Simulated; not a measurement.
GaAs (started from an entry of an open crystallographic database), relaxed with r2SCAN, was run under altered settings. All numbers are computed, without spin polarisation but where a row says otherwise.

```
CELL_PARAMETERS angstrom
0.00000 2.83308 2.83308
2.83308 0.00000 2.83308
2.83308 2.83308 0.00000
ATOMIC_POSITIONS crystal
Ga 0.00000 0.00000 0.00000
As 0.25000 0.25000 0.25000
```

The base run's other keys:
```yaml
kpoints:
  mp_grid: { grid: [6, 6, 6] }
hamiltonian:
  xc: r2scan
scf:
  occupations: { method: fixed }
  n_extra_bands: 4
```

It takes 7 iterations with 1139 plane waves at 500 eV and 16 k points, and leaves a mean stress of +0.01 GPa. The gap over this mesh is 0.962 eV. It ran on 4 threads of Arm Neoverse N1, with other jobs on the host.

Outcomes, with energy and stress as changes against the base:
```
                                    setting            outcome  ΔF (meV/atom)  Δ mean stress (GPa)  gap on the mesh (eV)  iterations  wall time
                         basis.ecutwfc: 900          converged           -1.1                 0.00                 0.962           7      5.2 s
         kpoints.mp_grid.shift: [0, 0, 0.5]  converged, warned          -10.3                +0.03                 1.527           7      2.9 s
          scf.occupations: fermi_dirac 0.05          converged            0.0                 0.00                 0.962           7        2 s
            kpoints.mp_grid.grid: [5, 5, 5]          converged          +17.0                +0.05                 0.960           7      1.8 s
             crystal.symmetry.detect: false          converged            0.0                 0.00                 0.962           7      9.2 s
                           basis.xc_grid: 1          converged           +0.1                 0.00                 0.962           7      1.8 s
                       scf.mixing.beta: 1.0          converged            0.0                 0.00                 0.962           7      2.2 s
    scf.occupations: methfessel_paxton 0.05          converged            0.0                 0.00                 0.962           7      2.1 s
                     basis.ecutrho_ratio: 8          converged            0.0                 0.00                 0.962           7      2.9 s
hamiltonian.xc: pbesol (cutoff then 420 eV)          converged              –                -0.30                 0.390           6        1 s
            scf.occupations: gaussian 0.001          converged            0.0                 0.00                 0.962           6        2 s
              scf.occupations: gaussian 0.5          converged           -0.3                +0.05                 0.962           6      1.9 s
                       hamiltonian.xc: hse6            refused              –                    –                     –           –     0.03 s
```
A dash marks a value that wasn't obtained or can't be compared. Stress is positive in compression. Its mean hides that meshes of lower symmetry stress the axes unequally. The base took 2.1 s.

- basis.ecutwfc: 900. 2741 plane waves in place of 1139. The free energy moves by -1.1 meV an atom, the mean stress by 0.00 GPa and the gap on the mesh by +0.001 eV (to 0.962). The base cutoff was converged to that degree.
- kpoints.mp_grid.shift: [0, 0, 0.5]. The free energy moves by -10.3 meV an atom, the mean stress by +0.03 GPa and the gap on the mesh by +0.565 eV (to 1.527). The mesh breaks the crystal's symmetry, so the stress, and any force that symmetry no longer fixes, lose it too. The gap changes mostly because other points are sampled; a mesh that misses a band edge overestimates it. Warned: symmetry narrowed by mesh.
- kpoints.mp_grid.grid: [5, 5, 5]. The free energy moves by +17.0 meV an atom, the mean stress by +0.05 GPa and the gap on the mesh by -0.001 eV (to 0.960). The mesh is too coarse.
- hamiltonian.xc: pbesol. The cutoff follows the functional, from 500 to 420 eV. The mean stress moves by -0.30 GPa and the gap on the mesh by -0.572 eV (to 0.390). It's another functional on the same cell, so totals aren't comparable.
- hamiltonian.xc: hse6. It is rejected at once. Error: YAML parse error: line 12 column 7: hamiltonian.xc: unknown variant `hse6`, expected one of […]

Within 1 meV an atom, 0.1 GPa and 0.005 eV of the base stay: scf.occupations: fermi_dirac 0.05; crystal.symmetry.detect: false; basis.xc_grid: 1; scf.mixing.beta: 1.0; scf.occupations: methfessel_paxton 0.05; basis.ecutrho_ratio: 8; scf.occupations: gaussian 0.001; scf.occupations: gaussian 0.5.

The runs are scalar-relativistic, without spin-orbit coupling.
